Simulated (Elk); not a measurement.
## Deep levels in TbSb

```yaml
crystal:
  lattice:
    - [0.00000, 3.10868, 3.10868]
    - [3.10868, 0.00000, 3.10868]
    - [3.10868, 3.10868, 0.00000]
  atoms:
    - { symbol: Tb, position: [0.50000, 0.50000, 0.50000] }
    - { symbol: Sb, position: [0.00000, 0.00000, 0.00000] }
```

Atoms are numbered in the order listed.

Structure from Materials Project entry mp-2724 (possibly hypothetical), not relaxed further.

Semilocal functionals without a Hubbard term describe localised f shells poorly; where the shell is localised, the real material differs.

Runs of this kind can end on a higher state of the open shell or of the magnetic order, so this needn't be the ground state of the method.

These are results of DFT, PBE, all-electron APW+lo, Dirac cores, scalar-relativistic bands (Elk 11.2.3 with local patches), not measurements.

Settings: a Γ-centred 9×9×9 k mesh, Fermi–Dirac smearing of 0.0816 eV, R·Kmax = 8 on the mean sphere radius, lmax = 10, spin-polarised from start moments Tb1 up, ending with a cell moment of 5.88 μB; no run of a second program bears this one out, and levels, gaps and moments can depend on Elk's basis and start.

Levels are Kohn–Sham eigenvalues in eV below the Fermi level. Cores are solved by the Dirac equation on point nuclei, without Breit or QED terms; the bands are scalar-relativistic. These are initial-state values: measured binding energies are usually larger (except deep s levels of the heaviest atoms), while splittings and shifts carry over better.

Sb2 (sphere radius 2.60 bohr, 49.21 e inside): 1s 30279.3, 2s 4601.2, 2p1/2 4304.1, 2p3/2 4052.3, 3s 897.39, 3p1/2 775.98, 3p3/2 729.51, 3d3/2 515.21, 3d5/2 505.56, 4s 142.84, 4p1/2 101.79, 4p3/2 93.20

**Question.** List the core levels of Tb1.

**Answer.** 1s 51805.6, 2s 8583.0, 2p1/2 8155.6, 2p3/2 7409.0, 3s 1903.91, 3p1/2 1718.26, 3p3/2 1564.13, 3d3/2 1244.62, 3d5/2 1211.00, 4s 376.85, 4p1/2 304.10, 4p3/2 269.69, 4d3/2 149.91, 4d5/2 143.67.

**Question.** What are the spin–orbit splittings of the core shells of Tb1?

**Answer.** 2p 746.6 eV, 3p 154.1 eV, 3d 33.6 eV, 4p 34.4 eV, 4d 6.2 eV.

Timing: the Elk run behind this (2 atoms in its input) took 4.5 min (wall time) on one thread (processor not recorded).
